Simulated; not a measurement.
## InCu$_{2}$ (P6_3/mmc): electronic heat capacity and spin susceptibility from the density of states

Method: DFT r2SCAN, scalar-relativistic, plane waves, PAW.

Settings: cutoff 500 eV, Γ-centred mesh 12×12×8 on the computed 6-atom cell, Gaussian smearing of 0.10 eV; no spin polarisation.

Relaxed cell: P6_3/mmc, a = 4.414 Å, b = 4.414 Å, c = 5.287 Å, α = 90.00°, β = 90.00°, γ = 120.00°, 6 atoms in the primitive cell. Whether it is the stable form of this composition wasn't checked.

The density of states at the Fermi level is 1.083 states/eV in the cell of 6 atoms (2 formula units; both spins, tetrahedra on a 18×18×12 mesh).

Q: What Sommerfeld coefficient and Pauli susceptibility does this give?

A: Per formula unit N(E_F) = 0.541 states/eV. γ = (π²/3) k_B² N(E_F) N_A = 2.357 mJ/(mol K²) per state/eV, so γ = 1.3 mJ/(mol K²), a mole of formula units. χ_P = μ_B² N(E_F) N_A = 3.23×10⁻⁵ emu/mol per state/eV gives 1.7×10⁻⁵ emu/mol. This is the bare band result: a measured γ of the same phase is as a rule larger by a factor 1 + λ from phonons and spin fluctuations, the spin part of χ is larger by the Stoner factor, and a measured χ also holds orbital and core terms. N(E_F) at one energy is sensitive to the mesh where the density of states has sharp peaks.

Cost: 1 run of about 3.4 core-minutes, on Intel Xeon Platinum 8259CL (Skylake/Cascade Lake) (shared hosts).